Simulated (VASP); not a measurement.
Input of a VASP 6.6.1 run:

File INCAR:

```
SYSTEM = LiO
PREC = Accurate
ENCUT = 450
EDIFF = 1E-6
ISMEAR = 0
SIGMA = 0.02
LREAL = .FALSE.
LASPH = .TRUE.
NELM = 100
ALGO = Normal
ISIF = 2
LWAVE = .FALSE.
LCHARG = .FALSE.
GGA = PE
```

File KPOINTS:

```
regular mesh
0
G
  7 7 7
  0 0 0
```

Contents of POSCAR:

```
LiO
1.0
    2.5381210000      0.0000000000      0.0000000000
    0.0000000000      2.5381210000      0.0000000000
    0.0000000000      0.0000000000      2.5381210000
O Li
1 1
Direct
    0.0000000000      0.0000000000      0.0000000000
    0.5000000000      0.5000000000      0.5000000000
```

Potentials or basis: VASP PAW PBE potentials, release 64 (O_GW, Li_GW).

Command:

```sh
$ cat potpaw_PBE.64/O_GW/POTCAR potpaw_PBE.64/Li_GW/POTCAR > POTCAR
$ mpirun -np 1 vasp_std > vasp.out
```

What does it give for the band gap on the k mesh?

None (metal or under the smearing width).

Caveat: an odd number of electrons without spin polarisation forces a metal; a magnetic or distorted state may lie lower.

Cost: the PBE single point behind this (2 atoms in its input) needed 1.5 s of wall time on one MPI rank of AMD EPYC 9R45 (Zen 5). The host was shared, so the time is rough.
